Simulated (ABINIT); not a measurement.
## GaAs: band structure with HCTH407

Crystal: GaAs.

```xyz
4
Lattice="3.9936 0.0000 0.0000 -1.9968 3.4586 0.0000 0.0000 0.0000 6.5861" Properties=species:S:1:pos:R:3 pbc="T T T"
As    1.9968    1.1529    5.7564
As    0.0000    2.3057    2.4633
Ga    1.9968    1.1529    3.2929
Ga    0.0000    2.3057    6.5860
```

Measurements of this composition are mostly on another form, of space group No. 216.

| Item | Value |
| --- | --- |
| Program | ABINIT 10.8.3 (patched build) |
| Task | band structure |
| Functional | HCTH407 |
| Potentials or basis | JTH PAW PBE v2.0 sp |
| Cutoff | 463 eV |
| k mesh | 8 × 8 × 4 |
| Occupations | fermi-dirac, width 0.05 eV |
| Spin | no spin polarisation |
| Fine-grid cutoff | 925.187 eV |
| Exchange and correlation inside the PAW spheres | full angular mesh (pawxcdev 0, this build's default; the released program takes 1) |

| Quantity | Value |
| --- | --- |
| Pressure | 3.9 GPa |
| Largest force | 0.008 eV/Å |
| Band gap on the k mesh | 0.64 eV, direct |
| Band gap along the path | 0.64 eV, direct |
| Valence electrons inside the program's atomic spheres | As 2.81; Ga 11.08 |

Forces in eV/Å, atoms in the order of the input:
```
As   0.000  0.000 -0.008
As   0.000  0.000 -0.008
Ga   0.000  0.000  0.008
Ga   0.000  0.000  0.008
```

Levels at the corners of the path, in eV from the valence-band top:
```csv
point,band 15,band 16,band 17,band 18,band 19,band 20,band 21,band 22
Γ,-1.19,-0.17,0.00,0.00,0.64,0.99,3.73,3.73
M,-3.90,-2.60,-2.24,-1.17,1.72,2.53,4.16,4.83
K,-4.28,-2.90,-2.90,-2.67,2.74,4.80,4.80,6.55
Γ,-1.19,-0.17,0.00,0.00,0.64,0.99,3.73,3.73
A,-0.68,-0.68,-0.68,-0.68,1.68,1.68,4.54,4.54
L,-2.11,-2.11,-2.00,-2.00,1.62,1.62,3.30,3.30
H,-3.62,-3.62,-1.68,-1.68,2.33,2.33,5.21,5.21
A,-0.68,-0.68,-0.68,-0.68,1.68,1.68,4.54,4.54
```

Wall time 110 s on 1 thread of Arm Neoverse V2, on a shared host, peak memory 0.16 GiB.

Caveat: the PAW data sets were made with another functional, which shifts forces and pressure a little; this set keeps more shells in the core, which shifts pressures and gaps.
